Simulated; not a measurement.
The geometry is COD entry 1509798, unchecked; take it as a test cell.

An input for Ag2F: DFT, PBE, all-electron LAPW, scalar-relativistic.

Command: `dft run input.yaml --threads 1 --pin off --max-ram 3072MiB --backend cpu --events-out ev --progress --plain --runs-dir out` The run took about 100 s on 1 thread of a shared machine.

```yaml
crystal:
  lattice:
    - [2.9773509313, 0.0, 0.0]
    - [-1.4886754657, 2.5784615425, 0.0]
    - [0.0, 0.0, 5.688]
  atoms:
    - { symbol: Ag, position: [0.6666666667, 0.3333333333, 0.3049] }
    - { symbol: Ag, position: [0.3333333333, 0.6666666667, 0.6951] }
    - { symbol: F, position: [0.0, 0.0, 0.0] }
kpoints:
  mp_grid: { grid: [12, 12, 6] }
  band_path:
    path:
      - [0.0, 0.0, 0.0]
      - [0.5, 0.0, 0.0]
      - [0.3333333333, 0.3333333333, 0.0]
      - [0.0, 0.0, 0.0]
      - [0.0, 0.0, 0.5]
      - [0.5, 0.0, 0.5]
      - [0.3333333333, 0.3333333333, 0.5]
      - [0.0, 0.0, 0.5]
      - [0.5, 0.0, 0.5]
    npoints: 14
scf:
  occupations: { method: fermi_dirac, width: 0.03 }
hamiltonian:
  xc: pbe
  pseudopotentials: { kind: all_electron, lapw: { basis_error: 0.0005 } }
output:
  forces: true
  stress: true
  eigenvalues: true
  fatbands: true
  populations: true
  dos: { projected: true, de: 0.2, e_range: [-14, 8] }
```

Set-up and iterations as logged by the program (the results part is left out, to be predicted):

```
Ag: projections on atomic orbitals take those of the free atom 1s2 2s2 2p6 3s2 3p6 3d10 4s2 4p6 4d10 5s1, of charge +0.00 (hamiltonian.pseudopotentials.projection_atoms)
F: projections on atomic orbitals take those of the free atom 1s2 2s2 2p5, of charge +0.00 (hamiltonian.pseudopotentials.projection_atoms)
LAPW: plane waves up to 8.987 Å⁻¹, error target 5.0e-4 eV per atom; small_component_spin mean_spin; F in spheres of 1.105 Å, 7 of its electrons in bands, Dirac shells []; Ag in spheres of 1.337 Å, 29 of its electrons in bands, Dirac shells []
Engine: dft
Pseudopotentials: kind: all_electron
Pseudopotential: Ag, LAPW, valence charge 29, Koelling and Harmon's equation, gaussian nucleus
Pseudopotential: F, LAPW, valence charge 7, Koelling and Harmon's equation, gaussian nucleus
Functional definition: PBE
  parameter kappa = 0.804
  parameter beta = 0.06672455060314922
  exchange = pbe_x(kappa = kappa, mu = beta*pi^2/3)
  correlation = pbe_c(beta = beta)
Crystal: 3 atoms, lattice volume = 43.667 Å³
Basis set: ecut = 307.72911159584095 eV, 527 PW (Γ), exchange–correlation at level 2
Bands: 39, of which v1, the nominal top of the filled ones, is band 33 counted from 1 (32 counted from 0)
Symmetry: 12 space group operations
Space group: P-3m1 (ITA 164), of the structure as read, at distance tolerance 3.5e-5 Å
k-points: 100 of 864
Non-local potential: Ag, projectors of the file, none
Non-local potential: F, projectors of the file, none
Initial density: superposition of atomic densities (chi_scale 0.1, normalization cell, long waves 27 % of neutral atoms (reshape's long-wave potential 1.27 eV rms, cloud 2.02 Å wide))
Initial wavefunctions: plane waves of lowest kinetic energy (no species holds an atomic orbital)
Functional: x = pbe(κ = 0.804, μ = 0.2195149727645171), c = pbe(β = 0.06672455060314922)
iter 1 solved again at ethr=2.05e-3 eV; its pass at ethr=1.00e-1 eV (dr2=1.33e0 eV) is discarded
SCF iter   1: F=—  HF=-292031.934939 eV  |F-HF|=—  |Δ(HF+E_count)|=         —  Δρ=4.84e-2  dr2=1.33e0  ethr=2.05e-3  ⟨swp⟩=2.0  Hψ=23243  notcnv=0
SCF iter   2: F=—  HF=-292033.191913 eV  |F-HF|=—  |Δ(HF+E_count)|=    1.26e0  Δρ=5.26e-2  dr2=1.59e0  ethr=2.05e-3  ⟨swp⟩=3.0  Hψ=11861  notcnv=0  recentre
iter 3 solved again at ethr=1.91e-4 eV; its pass at ethr=2.05e-3 eV (dr2=1.24e-1 eV) is discarded
SCF iter   3: F=—  HF=-292030.724948 eV  |F-HF|=—  |Δ(HF+E_count)|=    2.47e0  Δρ=1.42e-2  dr2=1.24e-1  ethr=1.91e-4  ⟨swp⟩=2.0  Hψ=19643  notcnv=0
SCF iter   4: F=—  HF=-292030.657970 eV  |F-HF|=—  |Δ(HF+E_count)|=         —  Δρ=2.20e-3  dr2=5.65e-3  ethr=1.91e-4  ⟨swp⟩=2.9  Hψ=11598  notcnv=0
the basis was enlarged: its passes take 263.7 KiB over the memory plan, 1 of 1 planned eigensolver slots
SCF iter   5: F=—  HF=-292030.647304 eV  |F-HF|=—  |Δ(HF+E_count)|=   1.07e-2  Δρ=5.42e-4  dr2=2.18e-4  ethr=8.69e-6  ⟨swp⟩=2.0  Hψ=11380  notcnv=0
SCF iter   6: F=—  HF=-292030.647101 eV  |F-HF|=—  |Δ(HF+E_count)|=   2.03e-4  Δρ=1.38e-4  dr2=4.70e-6  ethr=3.35e-7  ⟨swp⟩=2.2  Hψ=11192  notcnv=0
SCF iter   7: F=—  HF=-292030.647110 eV  |F-HF|=—  |Δ(HF+E_count)|=   8.35e-6  Δρ=4.63e-5  dr2=2.21e-6  ethr=7.23e-9  ⟨swp⟩=3.0  Hψ=12098  notcnv=0
SCF iter   8: F=-292030.647109 eV  HF=-292030.647109 eV  |F-HF|=1.50e-8  |Δ(HF+E_count)|=   2.74e-7  Δρ=1.29e-5  dr2=4.52e-8  ethr=3.40e-9  ⟨swp⟩=2.2  Hψ=11178  notcnv=0
```

(1) What pressure will this run report?

(2) How large will the largest force be?

(3) Is there a band gap?

Answers

(1) 6.20 GPa (positive in compression).

(2) 0.258 eV/Å.

(3) none: with an odd electron count and no spin polarisation the bands can't all be full, a metal in this set-up (spin order or a larger cell could open a gap).
